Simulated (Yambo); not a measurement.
# HgSe (F-43m) in Yambo: further runs, part 5 of 5

Yambo 5.3.0. Earlier steps stand in the parts before.

**6. G0W0 quasiparticle levels, LDA**

g0w06.in

```
gw0
dyson
el_el_corr
rim_cut
HF_and_locXC
ppa
em1d
RandQpts= 1000000
RandGvec= 50 RL
EXXRLvcs= 52 Ry
VXCRLvcs= 52 Ry
Chimod= "HARTREE"
% BndsRnXp
 1 | 58 |
%
NGsBlkXp= 15 Ry
% LongDrXp
 1 | 1 | 1 |
%
PPAPntXp= 27.21138 eV
% GbndRnge
 1 | 58 |
%
GDamping= 0.01 eV
GTermKind= "none"
DysSolver= "n"
ExtendOut
% QPkrange
 1 | 1 | 18 | 21 |
 8 | 8 | 18 | 21 |
%
```

scf.in

```
&CONTROL
  calculation = 'scf'
  prefix = 'pwscf'
  outdir = './tmp'
  pseudo_dir = './pseudo'
/
&SYSTEM
  ibrav = 0
  nat = 2
  ntyp = 2
  ecutwfc = 52
  nbnd = 26
  occupations = 'smearing'
  smearing = 'fd'
  degauss = 0.00367493
  force_symmorphic = .true.
/
&ELECTRONS
  conv_thr = 4d-10
  electron_maxstep = 120
  mixing_beta = 0.5
/
ATOMIC_SPECIES
Hg   200.5920 Hg.upf
Se    78.9710 Se.upf
CELL_PARAMETERS angstrom
   0.0000000000    3.0390000000    3.0390000000
   3.0390000000    0.0000000000    3.0390000000
   3.0390000000    3.0390000000    0.0000000000
ATOMIC_POSITIONS crystal
Hg     0.0000000000    0.0000000000    0.0000000000
Se     0.7500000000    0.7500000000    0.7500000000
K_POINTS automatic
8 8 8 0 0 0
```

nscf.in

```
&CONTROL
  calculation = 'nscf'
  prefix = 'pwscf'
  outdir = './tmp'
  pseudo_dir = './pseudo'
/
&SYSTEM
  ibrav = 0
  nat = 2
  ntyp = 2
  ecutwfc = 52
  nbnd = 58
  occupations = 'smearing'
  smearing = 'fd'
  degauss = 0.00367493
  force_symmorphic = .true.
/
&ELECTRONS
  conv_thr = 1d-08
  diago_full_acc = .true.
  diago_thr_init = 1d-06
/
ATOMIC_SPECIES
Hg   200.5920 Hg.upf
Se    78.9710 Se.upf
CELL_PARAMETERS angstrom
   0.0000000000    3.0390000000    3.0390000000
   3.0390000000    0.0000000000    3.0390000000
   3.0390000000    3.0390000000    0.0000000000
ATOMIC_POSITIONS crystal
Hg     0.0000000000    0.0000000000    0.0000000000
Se     0.7500000000    0.7500000000    0.7500000000
K_POINTS automatic
4 4 4 0 0 0
```

Potentials or basis: PseudoDojo 0.4.1 SR LDA standard.

Launch:

```bash
$ OMP_NUM_THREADS=1 pw.x -in scf.in > scf.out
$ OMP_NUM_THREADS=1 pw.x -in nscf.in > nscf.out
$ cd tmp/pwscf.save; p2y; mv SAVE ../..; cd ../..
$ OMP_NUM_THREADS=1 yambo
$ mkdir -p g0w06; ln -s $PWD/g0w00/ndb.pp* g0w06/
$ mkdir -p g0w06; ln -s $PWD/g0w00/ndb.RIM g0w06/
$ OMP_NUM_THREADS=1 yambo -F g0w06.in -J g0w06 -C g0w06_out
```

Yambo's report:

```text
[... sections 02.01 to 02.04 as in the set-up run ...]

  [02.05] Energies & Occupations
  ==============================

  [X] === General ===
  [X] Electronic Temperature                        :  0.258693E-1   300.200    [eV K]
  [X] Bosonic    Temperature                        :  0.258606E-1   300.100    [eV K]
  [X] Finite Temperature mode                       : yes
  [X] El. density                                   :  0.64133E+24 [cm-3]
  [X] Fermi Level                                   :  8.808056 [eV]

  [X] === Gaps and Widths ===
  [X] Conduction Band Min                           :  8.808056 [eV]
  [X] Valence Band Max                              :  8.808056 [eV]
  [X] Filled Bands                                  :  16
  [X] Metallic Bands                                :  17  19
  [X] Empty Bands                                   :   20   58

  [X] === Metallic Characters ===
  [X] N of el / N of met el                         :  36.00000   3.99998
  [X] Average metallic occ.                         :  0.333332

  [WARNING] [X] Metallic system

 [03] Transferred momenta grid and indexing
 ==========================================

 IBZ Q-points                                      :   8
 BZ  Q-points                                      :   64

 K/Q-points units:
 rlu = crystal or reduced units; cc = cartesian coordinates; iku = interal k-units

 Q [1]          [rlu]:  0.000000  0.000000  0.000000
 Q [2]          [rlu]: -0.34484E-16 -0.20606E-16  0.25000
 Q [3]          [rlu]:  0.68968E-16  0.41212E-16 -0.50000
 Q [4]          [rlu]: -0.30408E-16  0.25000      0.25000
 Q [5]          [rlu]: -0.41201E-16  0.25000      0.50000
 Q [6]          [rlu]:  0.13457E-16  0.25000     -0.25000
 Q [7]          [rlu]:  0.60816E-16 -0.50000     -0.50000
 Q [8]          [rlu]:  0.250000 -0.500000 -0.250000

 [04] Coloumb potential Random Integration (RIM)
 ===============================================

 Summary of Coulomb integrals for non-metallic bands |Q|[au] RIM/Bare

 Q [1] 0.100000E-4 0.995998 * Q [2] 0.236876 1.065485
 Q [4] 0.273521 1.063764 * Q [6] 0.386817 1.026090
 Q [5] 0.453583 1.019492 * Q [3] 0.473752 1.016875
 Q [7] 0.547042 1.013693 * Q [8] 0.611611 1.010607

 [05] Dipoles
 ============

  [05.01] Setup: observables and procedures
  =========================================

  [WF-Oscillators/G space/Transverse up loader] Normalization (few states)  min/max  :  0.48169E-17   1.0000

  [WR./g0w06//ndb.dipoles]--------------------------------------------------------
   Brillouin Zone Q/K grids (IBZ/BZ)                :    8   64    8   64
   RL vectors                                       :  3071 [WF]
   Fragmentation                                    : yes
   Electronic Temperature                           :  300.2000 [K]
   Bosonic    Temperature                           :  300.1000 [K]
   DIP band range                                   :    1   58
   DIP band range limits                            :  19  17
   DIP e/h energy range                             : -1.000000 -1.000000 [eV]
   RL vectors in the sum                            :  3071
   [r,Vnl] included                                 : yes
   Bands ordered                                    : yes
   Direct v evaluation                              : no
   Approach used                                    : G-space v
   Dipoles computed                                 : R V P [G-space]
   Wavefunctions                                    : Slater exchange(X)+Perdew & Wang(C)

 [06] Dynamic Dielectric Matrix (PPA)
 ====================================
[... 41 lines left out ...]
 <21|nlXC|21> = -6.137141 -0.27636E-17 <21|lXC|21> = -10.97095  0.37763E-15

  Corrections @ K [8] :  [eV]
 <18|nlXC|18> = -18.08477  0.11567E-17 <18|lXC|18> = -14.55825 -0.16521E-15
 <19|nlXC|19> = -10.69468  0.26322E-17 <19|lXC|19> = -14.75532  0.000000
 <20|nlXC|20> = -7.093044  0.11896E-17 <20|lXC|20> = -11.15331  0.47204E-16
 <21|nlXC|21> = -5.961914  0.25633E-17 <21|lXC|21> = -10.94595  0.47204E-16

  [07.01] Hartree-Fock occupations report
  =======================================

  [Hartree-Fock] === General ===
  [Hartree-Fock] Electronic Temperature             :  0.258693E-1   300.200    [eV K]
  [Hartree-Fock] Bosonic    Temperature             :  0.258606E-1   300.100    [eV K]
  [Hartree-Fock] Finite Temperature mode            : yes
  [Hartree-Fock] El. density                        :  0.64133E+24 [cm-3]
  [Hartree-Fock] Fermi Level                        :  8.808056 [eV]

  [Hartree-Fock] === Gaps and Widths ===
  [Hartree-Fock] Conduction Band Min                :  8.808056 [eV]
  [Hartree-Fock] Valence Band Max                   :  8.808056 [eV]
  [Hartree-Fock] Filled Bands                       :  16
  [Hartree-Fock] Metallic Bands                     :  17  19
  [Hartree-Fock] Empty Bands                        :   20   58

  [Hartree-Fock] === Metallic Characters ===
  [Hartree-Fock] N of el / N of met el              :  36.00000   3.99998
  [Hartree-Fock] Average metallic occ.              :  0.333332

  [WARNING] [Hartree-Fock] Metallic system

 [08] Dyson equation: Newton solver
 ==================================

  [08.01] G0W0 (W PPA)
  ====================

  [  GW  ] Bands range     :    1   58
  [GW/PPA] G damping       :  0.010000 [eV]

  QP @ state[ 1 ] K range:  1  1
  QP @ state[ 1 ] b range:  18  21
  QP @ state[ 2 ] K range:   8   8
  QP @ state[ 2 ] b range:  18  21
[... 19 lines left out ...]
   :: Time ordering fails/rest    :  0.499823
   :: Mean rel dev of PP cond     :  0.225420
   Current Q-pt index             :   6
   :: PP condition fails/total    :  0.414064
   :: Time ordering fails/rest    :  0.499732
   :: Mean rel dev of PP cond     :  0.414059
   Current Q-pt index             :   7
   :: PP condition fails/total    :  0.227938
   :: Time ordering fails/rest    :  0.499935
   :: Mean rel dev of PP cond     :  0.227929
   Current Q-pt index             :   8
   :: PP condition fails/total    :  0.225000
   :: Time ordering fails/rest    :  0.500013
   :: Mean rel dev of PP cond     :  0.224994

  [08.02] QP properties and I/O
  =============================

  Legend (energies in eV)
  - B  : Band       - Eo  : bare energy
  - E  : QP energy  - Z   : Renormalization factor
  - So : Sc(Eo)     - S   : Sc(E)
  - dSp: Sc derivative precision

  - lXC: Local XC (Slater exchange(X)+Perdew & Wang(C))
  -nlXC: non-Local XC (Hartree-Fock)

  QP [eV] @ K [1] (iku):  0.000000  0.000000  0.000000
   B=18 Eo= -0.02 E= -0.11 E-Eo= -0.09 Re(Z)=0.76 Im(Z)=-0.282021E-3 nlXC= -18.8099 lXC= -16.6228 So=  2.07130
   B=19 Eo= -0.02 E= -0.10 E-Eo= -0.09 Re(Z)=0.76 Im(Z)=-0.282030E-3 nlXC= -18.8099 lXC= -16.6228 So=  2.07220
   B=20 Eo=  5.50 E=  6.11 E-Eo=  0.61 Re(Z)=0.91 Im(Z)=  0.01781 nlXC= -6.13714 lXC=-10.97095 So= -4.16403
   B=21 Eo=  5.50 E=  6.12 E-Eo=  0.62 Re(Z)=0.93 Im(Z)= -0.02798 nlXC= -6.13714 lXC=-10.97095 So= -4.16307

  QP [eV] @ K [8] (iku): -0.500000  0.250000  0.000000
   B=18 Eo= -2.46 E= -2.65 E-Eo= -0.19 Re(Z)=0.63 Im(Z)=  0.01975 nlXC=-18.08477 lXC=-14.55825 So=  3.22019
   B=19 Eo=  3.55 E=  3.88 E-Eo=  0.33 Re(Z)=0.72 Im(Z)= -0.02321 nlXC=-10.69468 lXC=-14.75532 So= -3.60784
   B=20 Eo=  5.02 E=  5.11 E-Eo=  0.09 Re(Z)=0.93 Im(Z)=  0.10096 nlXC= -7.09304 lXC=-11.15331 So= -3.96192
   B=21 Eo=  5.94 E=  6.36 E-Eo=  0.42 Re(Z)=0.69 Im(Z)= 0.163987E-2 nlXC= -5.96191 lXC= -10.9460 So= -4.37980

  [WR./g0w06//ndb.QP]-------------------------------------------------------------
   Lattice constants                                :  5.742878  5.742878  5.742878
   Coulomb cutoff potential                         : none
   Electronic Temperature                           :  300.2000 [K]
   Bosonic    Temperature                           :  300.1000 [K]
   Green`s function   energies                      : Slater exchange(X)+Perdew & Wang(C)
   wavefunctions                                    : Slater exchange(X)+Perdew & Wang(C)
   PPA    diel. fun.  energies                      : Slater exchange(X)+Perdew & Wang(C)
   wavefunctions                                    : Slater exchange(X)+Perdew & Wang(C)
   QP tot states                                    :   8
   GW solver                                        : Newton
   GW approximation                                 : PPA
   PPA imaginary Energy                             :  27.21138 ev
   RIM G`s                                          :   51
   RIM random pts                                   :  1000000
   dS/dw steps                                      :  2
   dS/dw step                                       :  0.100000 ev
   X G`s                                            :   387 used
   X G`s                                            :   387 disk
   X bands                                          :    1   58
   X poles                                          :  100.0000 o/o
   X e/h E range                                    : -1.000000 -1.000000 ev
   X Hxc Kernel                                     : HARTREE
   X BZ energy Double Grid                          : no
   X Optical Averaged directions                    : none
   Sc/G bands                                       :    1   58
   Sc/G damping                                     :  0.010000 ev
   Sc bands terminator                              : no
   Sx RL components                                 :  2445

   QP @ state[ 1 ] K range                          :  1  1
   QP @ state[ 1 ] b range                          :  18  21
   QP @ state[ 2 ] K range                          :   8   8
   QP @ state[ 2 ] b range                          :  18  21
   GF energies kind                                 : Slater exchange(X)+Perdew & Wang(C)
   GF WF`s kind                                     : Slater exchange(X)+Perdew & Wang(C)
   Xs energies kind                                 : Slater exchange(X)+Perdew & Wang(C)
   Xs WF`s kind                                     : Slater exchange(X)+Perdew & Wang(C)
```

What came out:

- Band gap on the k mesh, mean-field level: none (metal or under the smearing width)

Quasiparticle terms (eV):
```tsv
k point	band	Kohn-Sham level	Vxc	Σx	Σc	Z	result
(0.000, 0.000, 0.000)	18	-0.02	-16.62	-18.81	2.07	0.76	-0.11
(0.000, 0.000, 0.000)	19	-0.02	-16.62	-18.81	2.07	0.76	-0.10
(0.000, 0.000, 0.000)	20	5.50	-10.97	-6.14	-4.16	0.91	6.11
(0.000, 0.000, 0.000)	21	5.50	-10.97	-6.14	-4.16	0.93	6.12
(0.250, -0.500, -0.250)	18	-2.46	-14.56	-18.08	3.22	0.63	-2.65
(0.250, -0.500, -0.250)	19	3.55	-14.76	-10.69	-3.61	0.72	3.88
(0.250, -0.500, -0.250)	20	5.02	-11.15	-7.09	-3.96	0.93	5.11
(0.250, -0.500, -0.250)	21	5.94	-10.95	-5.96	-4.38	0.69	6.36
```

Caveat: the k mesh is coarse (spacing up to 0.45 Å⁻¹), so the values aren't converged; the potentials hold a filled d shell without the s and p states of that shell, which can shift GW gaps by tenths of an eV, either way; the plasmon-pole model is rough for a metal; the screening block or the number of bands is too small for a converged GW gap; the ground state has no gap, which makes the many-body step unreliable; this version prints the column dSc/dw multiplied by 27.2.

**7. The runs side by side**

| task | level | potentials or basis | k mesh | cutoff (eV) | direction of the field or of q to 0 | broadening | kernel | terms kept | solver | other keys | mesh quality | gap on the mesh (eV) |
| --- | --- | --- | --- | --- | --- | --- | --- | --- | --- | --- | --- | --- |
| optical spectrum by the Bethe-Salpeter equation | PBE | PseudoDojo 0.5 SR PBE standard | 6 × 6 × 6 | 1170 | x + y + z | 0.2 eV | unscreened exchange | resonant and antiresonant, uncoupled | diagonalisation | several, not listed | not flagged | - |
| optical spectrum by the Bethe-Salpeter equation | PBE | PseudoDojo 0.5 SR PBE standard | 6 × 6 × 6 | 1170 | x + y + z | 0.05 eV | screened exchange | resonant alone | diagonalisation | several, not listed | not flagged | - |
| Hartree-Fock levels | LDA | PseudoDojo 0.4.1 SR LDA standard | 4 × 4 × 4 | 707 | - | - | - | - | - | - | coarse | none |
| G0W0 quasiparticle levels | LDA | PseudoDojo 0.4.1 SR LDA standard | 4 × 4 × 4 | 707 | x + y + z | 0.1 eV | - | - | - | several, not listed | coarse | none |
| G0W0 quasiparticle levels | LDA | PseudoDojo 0.4.1 SR LDA standard | 4 × 4 × 4 | 707 | x + y + z | 0.01 eV | - | - | - | several, not listed | coarse | none |

Alike in all rows: no spin polarisation; cell as given; smearing fermi-dirac 0.05 eV.

Caveats: some runs use coarse meshes; the ground state has no gap, which makes the many-body step unreliable; the potentials hold a filled d shell without the s and p states of that shell, which can shift GW gaps by tenths of an eV, either way (some runs); the intraband (Drude) term of the metal is left out (some runs); the transitions start from uncorrected Kohn-Sham levels, so peaks lie too low (some runs); spectra need much finer meshes, so this one isn't converged (some runs); the plasmon-pole model is rough for a metal (some runs); the screening block or the number of bands is too small for a converged GW gap (some runs).

Absolute energies hang on the potentials; compare differences alone.

Cost: the Yambo run behind this (2 atoms in its input) took 4.7 min (wall time) on one thread of Arm Neoverse V1. The host was shared with other jobs, which can slow a run. The ground-state run before it isn't counted.
